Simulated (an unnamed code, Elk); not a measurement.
# Band table of PbF₂

```yaml
crystal:
  lattice:
    - [0.00000, 2.96985, 2.96985]
    - [2.96985, 0.00000, 2.96985]
    - [2.96985, 2.96985, 0.00000]
  atoms:
    - { symbol: Pb, position: [0.00000, 0.00000, 0.00000] }
    - { symbol: F, position: [0.25000, 0.25000, 0.25000] }
    - { symbol: F, position: [0.75000, 0.75000, 0.75000] }
```

Atom numbers follow the list: Pb1, F2, F3.

The cell is COD entry 9014557, as deposited and not checked against the literature; nothing was relaxed.

Spin–orbit coupling is left out, though it moves levels of the heavy atoms by tenths of an eV or more.

Theory: DFT, PBE, all-electron APW+lo, Dirac cores, scalar-relativistic bands in Elk 11.2.3 with local patches.

Numerical set-up: a Γ-centred 7×7×7 k mesh, Fermi–Dirac smearing of 0.0272 eV, R·Kmax = 8 on the mean sphere radius, lmax = 10, no spin polarisation; the unnamed code's LAPW agrees with Elk's plain run of this crystal within 0.15 eV in the gap (where the two part, Elk's levels and gaps are left out).

Path points, in fractions of the reciprocal vectors: Γ (0.000, 0.000, 0.000), X (0.500, 0.000, 0.500), U (0.625, 0.250, 0.625), K (0.375, 0.375, 0.750), L (0.500, 0.500, 0.500), W (0.500, 0.250, 0.750). Levels in eV from the valence-band top; bands 1 to 18, counted from the lowest band of the run. The gap is 4.43 eV, indirect from W (0.5, 0.25, 0.75) to X (0.5, 0, 0.5).

```
# k(1/Å) point b1 b2 b3 b4 b5 b6 b7 b8 b9 b10 b11 b12 b13 b14 b15 b16 b17 b18
0.000 Γ -21.06 -20.44 -14.37 -14.37 -14.37 -14.32 -14.32 -4.64 -2.44 -2.44 -2.44 -1.95 -1.95 -1.95 6.79 6.79 6.79 10.64
0.050 - -21.06 -20.44 -14.37 -14.37 -14.37 -14.32 -14.32 -4.65 -2.45 -2.45 -2.44 -1.95 -1.95 -1.94 6.75 6.79 6.79 10.69
0.101 - -21.05 -20.44 -14.37 -14.37 -14.37 -14.32 -14.32 -4.69 -2.48 -2.48 -2.43 -1.94 -1.94 -1.90 6.65 6.82 6.82 10.84
0.151 - -21.05 -20.45 -14.37 -14.37 -14.36 -14.32 -14.32 -4.76 -2.52 -2.52 -2.40 -1.92 -1.92 -1.83 6.50 6.85 6.85 11.08
0.201 - -21.04 -20.46 -14.37 -14.37 -14.35 -14.32 -14.32 -4.85 -2.57 -2.57 -2.37 -1.89 -1.89 -1.75 6.31 6.90 6.90 11.36
0.252 - -21.02 -20.47 -14.36 -14.36 -14.34 -14.32 -14.32 -4.95 -2.63 -2.63 -2.33 -1.86 -1.86 -1.65 6.11 6.96 6.96 11.65
0.302 - -21.01 -20.48 -14.36 -14.36 -14.33 -14.33 -14.32 -5.07 -2.70 -2.70 -2.29 -1.84 -1.84 -1.53 5.91 7.03 7.03 11.90
0.353 - -20.99 -20.50 -14.35 -14.35 -14.33 -14.32 -14.31 -5.19 -2.77 -2.77 -2.23 -1.81 -1.81 -1.41 5.70 7.10 7.10 12.00
0.403 - -20.97 -20.52 -14.35 -14.35 -14.33 -14.31 -14.30 -5.32 -2.85 -2.85 -2.17 -1.78 -1.78 -1.28 5.51 7.18 7.18 11.92
0.453 - -20.95 -20.53 -14.34 -14.34 -14.33 -14.31 -14.28 -5.45 -2.93 -2.93 -2.11 -1.75 -1.75 -1.15 5.33 7.26 7.26 11.69
0.504 - -20.93 -20.55 -14.33 -14.33 -14.33 -14.31 -14.27 -5.58 -3.00 -3.00 -2.05 -1.72 -1.72 -1.02 5.16 7.35 7.35 11.40
0.554 - -20.91 -20.57 -14.34 -14.33 -14.33 -14.31 -14.25 -5.70 -3.08 -3.08 -1.98 -1.69 -1.69 -0.89 5.01 7.43 7.43 11.07
0.604 - -20.89 -20.59 -14.34 -14.32 -14.32 -14.31 -14.23 -5.82 -3.15 -3.15 -1.91 -1.67 -1.67 -0.77 4.88 7.51 7.51 10.74
0.655 - -20.87 -20.60 -14.34 -14.32 -14.32 -14.30 -14.22 -5.93 -3.22 -3.22 -1.84 -1.64 -1.64 -0.65 4.76 7.58 7.58 10.42
0.705 - -20.85 -20.62 -14.35 -14.31 -14.31 -14.30 -14.20 -6.03 -3.29 -3.29 -1.78 -1.62 -1.62 -0.54 4.67 7.65 7.65 10.12
0.756 - -20.83 -20.63 -14.35 -14.30 -14.30 -14.30 -14.19 -6.12 -3.34 -3.34 -1.72 -1.60 -1.60 -0.44 4.59 7.71 7.71 9.84
0.806 - -20.82 -20.65 -14.35 -14.30 -14.30 -14.30 -14.18 -6.20 -3.39 -3.39 -1.67 -1.58 -1.58 -0.35 4.54 7.77 7.77 9.60
0.856 - -20.81 -20.66 -14.35 -14.30 -14.30 -14.30 -14.17 -6.27 -3.43 -3.43 -1.62 -1.56 -1.56 -0.28 4.49 7.81 7.81 9.38
0.907 - -20.80 -20.67 -14.35 -14.30 -14.29 -14.29 -14.16 -6.32 -3.47 -3.47 -1.58 -1.55 -1.55 -0.22 4.46 7.84 7.84 9.21
0.957 - -20.79 -20.67 -14.35 -14.30 -14.29 -14.29 -14.15 -6.36 -3.49 -3.49 -1.56 -1.54 -1.54 -0.18 4.44 7.87 7.87 9.09
1.007 - -20.78 -20.68 -14.36 -14.30 -14.29 -14.29 -14.15 -6.38 -3.51 -3.51 -1.54 -1.54 -1.54 -0.15 4.43 7.89 7.89 9.01
1.058 X -20.78 -20.68 -14.36 -14.30 -14.29 -14.29 -14.15 -6.39 -3.51 -3.51 -1.54 -1.54 -1.53 -0.14 4.43 7.89 7.89 8.98
1.105 - -20.78 -20.68 -14.36 -14.30 -14.29 -14.29 -14.15 -6.39 -3.51 -3.51 -1.55 -1.54 -1.53 -0.14 4.44 7.86 7.89 9.01
1.151 - -20.78 -20.68 -14.35 -14.30 -14.29 -14.28 -14.15 -6.38 -3.51 -3.50 -1.58 -1.55 -1.53 -0.13 4.49 7.76 7.89 9.07
1.198 - -20.78 -20.68 -14.35 -14.30 -14.29 -14.28 -14.15 -6.38 -3.51 -3.48 -1.63 -1.56 -1.53 -0.12 4.57 7.62 7.89 9.17
1.245 - -20.77 -20.69 -14.35 -14.30 -14.29 -14.28 -14.16 -6.37 -3.50 -3.45 -1.69 -1.57 -1.53 -0.10 4.68 7.46 7.89 9.28
1.292 - -20.77 -20.69 -14.35 -14.30 -14.29 -14.27 -14.17 -6.36 -3.49 -3.42 -1.77 -1.60 -1.53 -0.08 4.82 7.27 7.89 9.41
1.338 - -20.76 -20.70 -14.35 -14.30 -14.29 -14.26 -14.17 -6.35 -3.48 -3.38 -1.85 -1.62 -1.53 -0.06 4.97 7.07 7.89 9.55
1.385 - -20.76 -20.70 -14.35 -14.30 -14.30 -14.25 -14.18 -6.33 -3.47 -3.33 -1.94 -1.65 -1.54 -0.05 5.14 6.87 7.89 9.70
1.432 U -20.75 -20.71 -14.34 -14.31 -14.30 -14.25 -14.19 -6.32 -3.45 -3.28 -2.04 -1.69 -1.54 -0.03 5.32 6.68 7.88 9.87
1.482 - -20.75 -20.72 -14.34 -14.31 -14.30 -14.24 -14.19 -6.31 -3.46 -3.24 -2.09 -1.69 -1.54 -0.03 5.39 6.61 7.86 9.93
1.531 - -20.74 -20.72 -14.34 -14.31 -14.30 -14.24 -14.20 -6.30 -3.50 -3.16 -2.16 -1.68 -1.55 -0.02 5.48 6.54 7.82 10.03
1.581 - -20.74 -20.72 -14.34 -14.31 -14.30 -14.24 -14.20 -6.29 -3.53 -3.06 -2.26 -1.67 -1.55 -0.02 5.57 6.47 7.76 10.13
1.631 - -20.74 -20.72 -14.34 -14.31 -14.30 -14.24 -14.20 -6.29 -3.56 -2.95 -2.36 -1.65 -1.55 -0.02 5.68 6.39 7.70 10.23
1.681 - -20.74 -20.72 -14.34 -14.31 -14.29 -14.24 -14.21 -6.28 -3.58 -2.84 -2.48 -1.64 -1.55 -0.02 5.77 6.32 7.65 10.31
1.731 - -20.74 -20.73 -14.34 -14.31 -14.29 -14.23 -14.21 -6.28 -3.59 -2.72 -2.60 -1.64 -1.55 -0.01 5.84 6.26 7.63 10.35
1.781 - -20.74 -20.73 -14.34 -14.31 -14.29 -14.23 -14.21 -6.28 -3.59 -2.72 -2.60 -1.64 -1.55 -0.01 5.84 6.26 7.63 10.35
1.830 - -20.74 -20.72 -14.34 -14.31 -14.29 -14.24 -14.21 -6.28 -3.58 -2.84 -2.48 -1.64 -1.55 -0.02 5.77 6.32 7.65 10.31
1.880 - -20.74 -20.72 -14.34 -14.31 -14.30 -14.24 -14.20 -6.29 -3.56 -2.95 -2.36 -1.65 -1.55 -0.02 5.68 6.39 7.70 10.23
1.930 - -20.74 -20.72 -14.34 -14.31 -14.30 -14.24 -14.20 -6.29 -3.53 -3.06 -2.26 -1.67 -1.55 -0.02 5.57 6.47 7.76 10.13
1.980 - -20.74 -20.72 -14.34 -14.31 -14.30 -14.24 -14.20 -6.30 -3.50 -3.16 -2.16 -1.68 -1.55 -0.02 5.48 6.54 7.82 10.03
2.030 - -20.75 -20.72 -14.34 -14.31 -14.30 -14.24 -14.19 -6.31 -3.46 -3.24 -2.09 -1.69 -1.54 -0.03 5.39 6.61 7.86 9.93
2.080 K -20.75 -20.71 -14.34 -14.31 -14.30 -14.25 -14.19 -6.32 -3.45 -3.28 -2.04 -1.69 -1.54 -0.03 5.32 6.68 7.88 9.87
2.131 - -20.74 -20.72 -14.34 -14.31 -14.30 -14.24 -14.20 -6.29 -3.43 -3.22 -2.14 -1.73 -1.55 -0.02 5.53 6.46 7.87 10.06
2.182 - -20.74 -20.73 -14.34 -14.31 -14.31 -14.23 -14.21 -6.26 -3.39 -3.15 -2.24 -1.77 -1.56 -0.02 5.75 6.26 7.85 10.27
2.233 - -20.75 -20.71 -14.34 -14.31 -14.31 -14.22 -14.22 -6.22 -3.36 -3.08 -2.34 -1.81 -1.57 -0.03 5.96 6.07 7.83 10.49
2.284 - -20.77 -20.70 -14.34 -14.32 -14.31 -14.23 -14.22 -6.17 -3.32 -3.00 -2.43 -1.86 -1.58 -0.05 5.90 6.17 7.80 10.74
2.335 - -20.78 -20.69 -14.34 -14.32 -14.32 -14.24 -14.22 -6.12 -3.27 -2.92 -2.51 -1.91 -1.59 -0.09 5.76 6.36 7.76 10.99
2.386 - -20.80 -20.67 -14.34 -14.32 -14.32 -14.25 -14.22 -6.06 -3.22 -2.84 -2.57 -1.96 -1.60 -0.14 5.63 6.54 7.72 11.26
2.437 - -20.82 -20.65 -14.34 -14.33 -14.32 -14.26 -14.22 -5.99 -3.16 -2.75 -2.63 -2.01 -1.62 -0.21 5.53 6.70 7.66 11.53
2.488 - -20.84 -20.63 -14.34 -14.33 -14.32 -14.27 -14.22 -5.91 -3.10 -2.67 -2.67 -2.06 -1.64 -0.29 5.46 6.84 7.60 11.81
2.539 - -20.86 -20.62 -14.34 -14.34 -14.32 -14.28 -14.23 -5.82 -3.04 -2.70 -2.59 -2.10 -1.66 -0.39 5.42 6.94 7.53 12.08
2.590 - -20.89 -20.60 -14.34 -14.34 -14.32 -14.29 -14.24 -5.73 -2.98 -2.72 -2.51 -2.15 -1.68 -0.50 5.41 7.02 7.45 12.34
2.641 - -20.91 -20.58 -14.35 -14.34 -14.32 -14.29 -14.25 -5.63 -2.92 -2.72 -2.43 -2.19 -1.70 -0.63 5.43 7.08 7.38 12.55
2.692 - -20.93 -20.56 -14.35 -14.35 -14.32 -14.30 -14.26 -5.52 -2.86 -2.72 -2.35 -2.23 -1.73 -0.77 5.49 7.10 7.29 12.68
2.743 - -20.95 -20.54 -14.35 -14.35 -14.32 -14.31 -14.28 -5.41 -2.80 -2.70 -2.28 -2.27 -1.75 -0.91 5.57 7.10 7.21 12.70
2.794 - -20.97 -20.52 -14.36 -14.35 -14.32 -14.31 -14.29 -5.29 -2.74 -2.68 -2.31 -2.22 -1.78 -1.06 5.68 7.08 7.13 12.58
2.845 - -20.99 -20.50 -14.36 -14.36 -14.32 -14.31 -14.31 -5.17 -2.69 -2.64 -2.34 -2.16 -1.81 -1.21 5.82 7.04 7.06 12.34
2.896 - -21.01 -20.49 -14.36 -14.36 -14.32 -14.32 -14.32 -5.06 -2.64 -2.61 -2.36 -2.11 -1.83 -1.36 5.98 6.99 7.00 12.04
2.947 - -21.02 -20.47 -14.37 -14.36 -14.34 -14.32 -14.32 -4.95 -2.59 -2.57 -2.39 -2.06 -1.86 -1.51 6.16 6.93 6.94 11.71
2.998 - -21.03 -20.46 -14.37 -14.37 -14.35 -14.32 -14.32 -4.85 -2.55 -2.53 -2.41 -2.02 -1.89 -1.65 6.34 6.88 6.89 11.38
3.049 - -21.04 -20.45 -14.37 -14.37 -14.36 -14.32 -14.32 -4.76 -2.51 -2.50 -2.42 -1.99 -1.91 -1.77 6.51 6.84 6.85 11.09
3.100 - -21.05 -20.44 -14.37 -14.37 -14.37 -14.32 -14.32 -4.69 -2.48 -2.47 -2.44 -1.97 -1.93 -1.87 6.65 6.81 6.82 10.85
3.151 - -21.06 -20.44 -14.37 -14.37 -14.37 -14.32 -14.32 -4.65 -2.45 -2.45 -2.44 -1.96 -1.95 -1.93 6.75 6.79 6.79 10.69
3.202 Γ -21.06 -20.44 -14.37 -14.37 -14.37 -14.32 -14.32 -4.64 -2.44 -2.44 -2.44 -1.95 -1.95 -1.95 6.79 6.79 6.79 10.64
3.250 - -21.06 -20.44 -14.37 -14.37 -14.37 -14.32 -14.32 -4.65 -2.45 -2.45 -2.45 -1.95 -1.95 -1.93 6.76 6.79 6.79 10.69
3.298 - -21.05 -20.44 -14.37 -14.37 -14.37 -14.32 -14.32 -4.69 -2.48 -2.45 -2.45 -1.96 -1.96 -1.86 6.67 6.81 6.81 10.83
3.346 - -21.05 -20.45 -14.37 -14.37 -14.36 -14.32 -14.32 -4.75 -2.51 -2.46 -2.46 -1.96 -1.96 -1.77 6.54 6.84 6.84 11.04
3.394 - -21.04 -20.46 -14.37 -14.37 -14.35 -14.32 -14.32 -4.83 -2.54 -2.47 -2.47 -1.97 -1.97 -1.65 6.38 6.88 6.88 11.31
3.443 - -21.03 -20.47 -14.37 -14.37 -14.34 -14.32 -14.32 -4.92 -2.58 -2.48 -2.48 -1.98 -1.98 -1.51 6.21 6.93 6.93 11.62
3.491 - -21.01 -20.48 -14.37 -14.37 -14.33 -14.32 -14.32 -5.02 -2.62 -2.49 -2.49 -1.99 -1.99 -1.37 6.04 6.98 6.98 11.93
3.539 - -21.00 -20.50 -14.36 -14.36 -14.32 -14.32 -14.31 -5.12 -2.65 -2.51 -2.51 -2.00 -2.00 -1.22 5.88 7.04 7.04 12.24
3.587 - -20.98 -20.51 -14.36 -14.36 -14.32 -14.32 -14.29 -5.22 -2.69 -2.52 -2.52 -2.02 -2.02 -1.06 5.73 7.11 7.11 12.52
3.636 - -20.96 -20.53 -14.36 -14.36 -14.31 -14.31 -14.28 -5.33 -2.73 -2.54 -2.54 -2.03 -2.03 -0.91 5.59 7.18 7.18 12.76
3.684 - -20.94 -20.55 -14.36 -14.36 -14.31 -14.31 -14.26 -5.42 -2.77 -2.55 -2.55 -2.04 -2.04 -0.77 5.47 7.26 7.26 12.95
3.732 - -20.92 -20.57 -14.36 -14.36 -14.31 -14.31 -14.24 -5.52 -2.81 -2.57 -2.57 -2.06 -2.06 -0.63 5.36 7.33 7.33 13.09
3.780 - -20.90 -20.59 -14.36 -14.36 -14.31 -14.31 -14.23 -5.60 -2.84 -2.59 -2.59 -2.07 -2.07 -0.50 5.28 7.40 7.40 13.18
3.828 - -20.88 -20.60 -14.36 -14.36 -14.30 -14.30 -14.21 -5.67 -2.88 -2.60 -2.60 -2.08 -2.08 -0.38 5.21 7.46 7.46 13.23
3.877 - -20.86 -20.62 -14.36 -14.36 -14.30 -14.30 -14.20 -5.74 -2.91 -2.61 -2.61 -2.09 -2.09 -0.28 5.15 7.52 7.52 13.27
3.925 - -20.83 -20.64 -14.36 -14.36 -14.30 -14.30 -14.19 -5.79 -2.93 -2.62 -2.62 -2.10 -2.10 -0.19 5.10 7.57 7.57 13.28
3.973 - -20.81 -20.66 -14.36 -14.36 -14.29 -14.29 -14.18 -5.83 -2.96 -2.63 -2.63 -2.11 -2.11 -0.12 5.07 7.61 7.61 13.28
4.021 - -20.80 -20.68 -14.36 -14.36 -14.29 -14.29 -14.17 -5.87 -2.97 -2.64 -2.64 -2.11 -2.11 -0.07 5.05 7.64 7.64 13.28
4.070 - -20.78 -20.69 -14.36 -14.36 -14.29 -14.29 -14.17 -5.88 -2.98 -2.64 -2.64 -2.12 -2.12 -0.04 5.04 7.66 7.66 13.28
4.118 L -20.78 -20.70 -14.36 -14.36 -14.29 -14.29 -14.17 -5.89 -2.99 -2.65 -2.65 -2.12 -2.12 -0.03 5.03 7.67 7.67 13.28
4.168 - -20.78 -20.70 -14.36 -14.36 -14.29 -14.29 -14.17 -5.90 -2.99 -2.66 -2.65 -2.11 -2.10 -0.03 5.04 7.64 7.67 13.05
4.217 - -20.77 -20.70 -14.36 -14.36 -14.29 -14.29 -14.17 -5.91 -3.01 -2.68 -2.65 -2.08 -2.07 -0.03 5.07 7.57 7.68 12.69
4.267 - -20.77 -20.70 -14.35 -14.35 -14.29 -14.29 -14.17 -5.94 -3.04 -2.71 -2.65 -2.04 -2.01 -0.03 5.11 7.47 7.69 12.33
4.317 - -20.77 -20.70 -14.35 -14.35 -14.29 -14.29 -14.18 -5.97 -3.09 -2.73 -2.65 -1.99 -1.96 -0.03 5.16 7.33 7.70 11.98
4.367 - -20.76 -20.71 -14.35 -14.35 -14.29 -14.28 -14.18 -6.01 -3.16 -2.73 -2.66 -1.93 -1.90 -0.03 5.23 7.18 7.72 11.66
4.417 - -20.76 -20.71 -14.34 -14.34 -14.29 -14.28 -14.18 -6.06 -3.24 -2.73 -2.66 -1.86 -1.84 -0.03 5.32 7.01 7.73 11.36
4.467 - -20.76 -20.71 -14.34 -14.34 -14.30 -14.27 -14.19 -6.11 -3.31 -2.72 -2.66 -1.79 -1.79 -0.03 5.41 6.85 7.73 11.10
4.517 - -20.75 -20.72 -14.34 -14.33 -14.30 -14.26 -14.19 -6.15 -3.39 -2.71 -2.66 -1.74 -1.72 -0.03 5.51 6.68 7.73 10.86
4.567 - -20.75 -20.72 -14.34 -14.32 -14.30 -14.25 -14.20 -6.20 -3.46 -2.70 -2.65 -1.70 -1.66 -0.03 5.61 6.53 7.71 10.67
4.616 - -20.74 -20.72 -14.34 -14.32 -14.30 -14.24 -14.20 -6.24 -3.52 -2.68 -2.65 -1.67 -1.61 -0.02 5.72 6.40 7.68 10.51
4.666 - -20.74 -20.72 -14.34 -14.32 -14.29 -14.24 -14.21 -6.27 -3.58 -2.67 -2.65 -1.64 -1.56 -0.02 5.82 6.28 7.63 10.38
4.716 - -20.73 -20.73 -14.34 -14.31 -14.29 -14.23 -14.21 -6.30 -3.62 -2.66 -2.65 -1.62 -1.52 -0.01 5.91 6.19 7.58 10.29
4.766 - -20.73 -20.73 -14.34 -14.31 -14.29 -14.22 -14.22 -6.32 -3.65 -2.65 -2.65 -1.60 -1.50 0.00 5.99 6.12 7.54 10.23
4.816 - -20.73 -20.73 -14.34 -14.31 -14.29 -14.22 -14.22 -6.34 -3.67 -2.65 -2.65 -1.60 -1.48 0.00 6.04 6.07 7.50 10.20
4.866 W -20.73 -20.73 -14.34 -14.31 -14.29 -14.22 -14.22 -6.34 -3.68 -2.65 -2.65 -1.59 -1.47 0.00 6.06 6.06 7.49 10.19
4.914 - -20.74 -20.72 -14.34 -14.31 -14.29 -14.23 -14.21 -6.34 -3.68 -2.78 -2.51 -1.59 -1.47 0.00 5.83 6.29 7.50 10.16
4.962 - -20.74 -20.72 -14.34 -14.31 -14.29 -14.24 -14.20 -6.34 -3.67 -2.91 -2.37 -1.59 -1.48 -0.01 5.61 6.53 7.51 10.08
5.010 - -20.75 -20.71 -14.34 -14.31 -14.29 -14.25 -14.19 -6.35 -3.65 -3.03 -2.23 -1.59 -1.48 -0.02 5.39 6.76 7.54 9.96
5.058 - -20.76 -20.70 -14.35 -14.31 -14.29 -14.26 -14.18 -6.35 -3.63 -3.13 -2.09 -1.58 -1.48 -0.04 5.19 6.98 7.57 9.82
5.106 - -20.76 -20.70 -14.35 -14.30 -14.29 -14.26 -14.17 -6.36 -3.61 -3.23 -1.96 -1.58 -1.49 -0.06 5.01 7.19 7.62 9.66
5.154 - -20.77 -20.69 -14.35 -14.30 -14.29 -14.27 -14.17 -6.37 -3.58 -3.31 -1.84 -1.57 -1.50 -0.08 4.84 7.38 7.67 9.49
5.202 - -20.77 -20.69 -14.35 -14.30 -14.29 -14.28 -14.16 -6.37 -3.56 -3.38 -1.74 -1.57 -1.50 -0.10 4.70 7.55 7.73 9.34
5.250 - -20.78 -20.68 -14.35 -14.30 -14.29 -14.28 -14.15 -6.38 -3.54 -3.44 -1.65 -1.56 -1.51 -0.12 4.58 7.69 7.79 9.20
5.298 - -20.78 -20.68 -14.35 -14.30 -14.29 -14.28 -14.15 -6.38 -3.53 -3.48 -1.59 -1.55 -1.52 -0.13 4.50 7.80 7.84 9.08
5.347 - -20.78 -20.68 -14.36 -14.30 -14.29 -14.29 -14.15 -6.39 -3.51 -3.50 -1.55 -1.54 -1.52 -0.14 4.44 7.87 7.88 9.01
5.395 X -20.78 -20.68 -14.36 -14.30 -14.29 -14.29 -14.15 -6.39 -3.51 -3.51 -1.54 -1.54 -1.53 -0.14 4.43 7.89 7.89 8.98
```

Wall times with 3 atoms in the input: unnamed code, 24 s on one thread of Arm Neoverse V2. Some hosts were shared with other jobs. The unnamed code was a development build.
